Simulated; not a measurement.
## ZrO2: Zr vacancy

Computed with a plane-wave PAW code (scalar-relativistic, PAW set soft_2): PBEsol, collinear spin, 420 eV cutoff, k-mesh 2×2×2 shifted by half a step.

The relaxed host crystal (Kohn–Sham gap 3.59 eV over the whole zone):

```cif
data_structure
_symmetry_space_group_name_H-M 'P 1'
_symmetry_Int_Tables_number 1
_cell_length_a 5.1282
_cell_length_b 5.2113
_cell_length_c 5.2955
_cell_angle_alpha 90.000
_cell_angle_beta 99.616
_cell_angle_gamma 90.000
_cell_volume 139.53
loop_
_atom_site_label
_atom_site_type_symbol
_atom_site_fract_x
_atom_site_fract_y
_atom_site_fract_z
_atom_site_occupancy
Zr1 Zr 0.72281 0.95676 0.79061 1
Zr2 Zr 0.72281 0.54324 0.29061 1
Zr3 Zr 0.27719 0.45676 0.70939 1
Zr4 Zr 0.27719 0.04324 0.20939 1
O1 O 0.07003 0.16343 0.84125 1
O2 O 0.07003 0.33657 0.34125 1
O3 O 0.55139 0.25773 0.02034 1
O4 O 0.44861 0.75773 0.47966 1
O5 O 0.55139 0.24227 0.52034 1
O6 O 0.44861 0.74227 0.97966 1
O7 O 0.92997 0.66343 0.65875 1
O8 O 0.92997 0.83657 0.15875 1
```

Supercell of 24 atoms, rows of the matrix [[1,0,1],[-1,1,0],[-1,-1,0]] times the cell vectors; Zr vacancy at (0.723, 0.957, 0.791) in fractions of the cell above. Atoms are relaxed at the host's cell, from a start shaken by 0.03 Å near the defect; charged cells sit in a uniform background. The cell loses 1 of its 8 Zr, so this is a heavily defective crystal.

Nearest atoms to the empty Zr site: in the perfect crystal O 2.05 Å, O 2.06 Å, O 2.15 Å, O 2.15 Å, O 2.17 Å, O 2.23 Å, O 2.25 Å; charge 0: O 2.23 Å, O 2.29 Å, O 2.31 Å, O 2.35 Å, O 2.37 Å, O 2.40 Å, O 2.73 Å; charge -1: O 2.22 Å, O 2.30 Å, O 2.32 Å, O 2.33 Å, O 2.38 Å, O 2.40 Å, O 2.68 Å; charge -4: O 2.18 Å, O 2.28 Å, O 2.40 Å, O 2.41 Å, O 2.43 Å, O 2.45 Å, O 2.50 Å.

The largest move of an atom from its ideal place is 0.8 Å at charge 0, 0.7 Å at charge -1, 0.4 Å at charge -4, so the cell at charge 0 rearranged and didn't merely relax.

```
charge  moment of the cell (μB)  gap of the cell on the mesh (eV)                                carriers
     0                     4.00                              0.00  in a band of the host or near its edge
    -1                     3.00                              0.13  in a band of the host or near its edge
    -4                     0.00                              3.88                       none in the bands
```

On this mesh the host's own supercell has a gap of 3.87 eV.

At charges 0 and -1 a carrier lies in a band of the host or at its edge (levels aligned by the semicore states), so it isn't shown to be bound to the defect (semilocal functionals spread carriers too far and can miss a bound one), and no level is taken from those states. At charge 0 the unpaired electrons sit on atoms with moments (μB): 4 O of 0.33 to 0.72. At charge -1 the unpaired electrons sit on atoms with moments (μB): 4 O of 0.26 to 0.64.

No formation energy is given, since the neutral cell holds a carrier in a band.

Caveats: at charge -4: net starting moment lost; semilocal functionals make gaps too small, which shifts levels too; small supercell, so energies and levels can be off by tenths of an eV; one random start near the defect, so other minima are possible.

Run times: 7 of the runs behind this needed 2.2 s to 2.7 min of wall time each (median 38 s), on 8 threads of Arm Neoverse V1. Among them: PBEsol single point (24 atoms), 2.2 s; PBEsol cell relaxation (12 atoms), 26 s; PBEsol relaxation (3 runs, 23 atoms), 38 s to 2.7 min each; PBEsol phonon run, 1.9 min. Launch command: `dft run input.yaml --threads 8 --pin off --max-ram 16384MiB --backend cpu --events-out ev --progress --plain --runs-dir out`. This isn't a like-for-like benchmark. The machines were shared, and the program was a development build.
